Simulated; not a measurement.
Runs of the program on MnS. Symmetry: F-43m, No. 216, cubic system. Conventional cell: a = 4.947 Å, b = 4.947 Å, c = 4.947 Å, α = 90.00°, β = 90.00°, γ = 90.00°. Mn (site symmetry -43m) is surrounded by 4 S at 2.14 Å. S (site symmetry -43m) has 4 Mn at 2.14 Å as nearest neighbours. The cell is a database's computed one.

| U | gap on the mesh (eV) | pressure (GPa) | moment (μB) | relaxed volume (Å³/atom) |
| --- | --- | --- | --- | --- |
| Mn d U = 1 eV | (c) | 0.0 | 4.99 | 21.87 |
| Mn d U = 5 eV | 1.16 | 0.0 | 5.00 | (a) |
| Mn d U = 8 eV | 1.28 | 0.0 | 5.00 | 23.68 |
| Mn d U = 6 eV | 1.21 | 0.0 | 5.00 | 23.24 |
| Mn d U = 4 eV | (b) | 0.0 | 5.00 | 22.74 |

Alike in all rows: task relaxation of cell and atoms; level PBEsol+U; potentials or basis built-in PAW; spin collinear, ferromagnetic start; cell relaxed; k mesh 9 × 9 × 9; cutoff (eV) 420; smearing fermi-dirac 0.05 eV.

Estimate the missing entries.

(a) 23.00; (b) 1.09; (c) 0.14.

Caveats: the magnetic or orbital state may not be the lowest; the electronic state changed during the relaxation; the volume moved by over 15 %; odd divisions of the mesh miss points on the zone boundary, where band edges often lie, so the gap on the mesh can be too wide; the plane-wave basis is chosen anew once the cell has moved, so the energies of steps on either side of that aren't comparable; a cell with one magnetic atom can't hold antiferromagnetic order, which such compounds often take; the PAW data sets come from PBE, with cores solved anew for the run's functional, which leaves a small shift of forces and pressure.

A k mesh can miss the band edges.

Cost: 5 timed runs behind this (PBEsol+U cell relaxation; inputs of 2 atoms) needed 32 to 33 s of wall time each (median 33 s), on 2 threads of Arm Neoverse V1. Launch command: `dft run input.yaml --threads 2 --pin off --max-ram 5632MiB --backend cpu --events-out ev --progress --plain --runs-dir out`. The hosts were shared, so the times are rough. The program was a development build.
